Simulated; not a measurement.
## Electron masses and the choice of a transistor channel

Plane-wave DFT, PBEsol, scalar-relativistic PAW potentials, cutoff 420 eV, no spin-orbit coupling; no spin polarisation. Relaxed crystals whose conduction band edge is a single valley at Γ; masses by central differences along the Cartesian axes of the standard setting. A star marks a structure that wasn't matched here to a measured phase, so it may never have been made and needn't be stable; unstarred phases aren't always the most stable ones.

| crystal | gap (eV) | gap kind | m_x | m_y | m_z (mₑ) |
| --- | --- | --- | --- | --- | --- |
| SiS₂ (I-42d) | 2.90 | indirect | 0.595 | 0.595 | 0.369 |
| AlGaAs₂ (R3m)* | 0.82 | direct | 0.0554 | 0.0554 | 0.0818 |
| GaN (P6_3mc) | 1.88 | direct | 0.173 | 0.173 | 0.156 |
| InGa₃N₄ (P3m1)* | 0.68 | direct | 0.111 | 0.111 | 0.108 |
| ZnSe (F-43m) | 1.24 | direct | 0.0923 | 0.0923 | 0.0923 |
| SnO₂ (I4_1/amd)* | 1.53 | indirect | 0.225 | 0.225 | 0.201 |

Take a film 3 nm thick, normal along z, current along x, at 300 K. Work out the injection velocity, the density-of-states capacitance and the confinement shift.

For a non-degenerate gas v_T = √(2k_BT/πm_x) = 5.38×10⁶ cm/s ÷ √(m_x/mₑ); one valley with both spins has C_Q = e²√(m_x m_y)/πħ² = 66.9 μF/cm² × √(m_x m_y)/mₑ; hard walls lift the first subband by ħ²π²/(2m_z t²) = 376 meV nm² ÷ (t² m_z/mₑ).
| crystal | v_T (10⁷ cm/s) | C_Q (μF/cm²) | shift (meV) |
| --- | --- | --- | --- |
| SiS₂ (I-42d) | 0.70 | 39.8 | 113 |
| AlGaAs₂ (R3m)* | 2.29 | 3.7 | 511 |
| GaN (P6_3mc) | 1.29 | 11.6 | 268 |
| InGa₃N₄ (P3m1)* | 1.61 | 7.4 | 387 |
| ZnSe (F-43m) | 1.77 | 6.2 | 453 |
| SnO₂ (I4_1/amd)* | 1.13 | 15.1 | 208 |

With a gate oxide of 1 nm equivalent thickness (3.45 μF/cm²), which gives the most current per gate overdrive in the ballistic limit?

The gate capacitance is the series value C_G = 1/(1/C_ox + 1/C_Q), and the current goes as C_G v_T: AlGaAs₂ (R3m)* 1.00, ZnSe (F-43m) 0.96, InGa₃N₄ (P3m1)* 0.93, GaN (P6_3mc) 0.84, SnO₂ (I4_1/amd)* 0.78, SiS₂ (I-42d) 0.54 (relative). For an isotropic mass C_G v_T peaks where C_Q = C_ox, at about 0.05 mₑ. This measure doesn't part those within 10 % of the top value: AlGaAs₂ (R3m)*, ZnSe (F-43m), InGa₃N₄ (P3m1)*. C_Q is the degenerate value and v_T the non-degenerate one; at high drain bias only forward-going states fill, which halves C_Q, while degeneracy raises the velocity, so values within about 10 % of each other aren't ranked. Scattering and the charge centroid are left out, and so are side valleys, which confinement lifts less and can make the lowest. Where the shift is over a third of the gap (AlGaAs₂ (R3m)*, InGa₃N₄ (P3m1)*, ZnSe (F-43m)) the band isn't parabolic that far up, so the true shift is smaller and the mass larger. Semilocal functionals give gaps too small and so, as a rule, masses too light.

Cost: about 20 core-minutes for the runs cited, on Intel Xeon Platinum 8259CL (Skylake/Cascade Lake), Intel Xeon Platinum 8488C (Sapphire Rapids), Arm Neoverse N1 and other processors (shared hosts).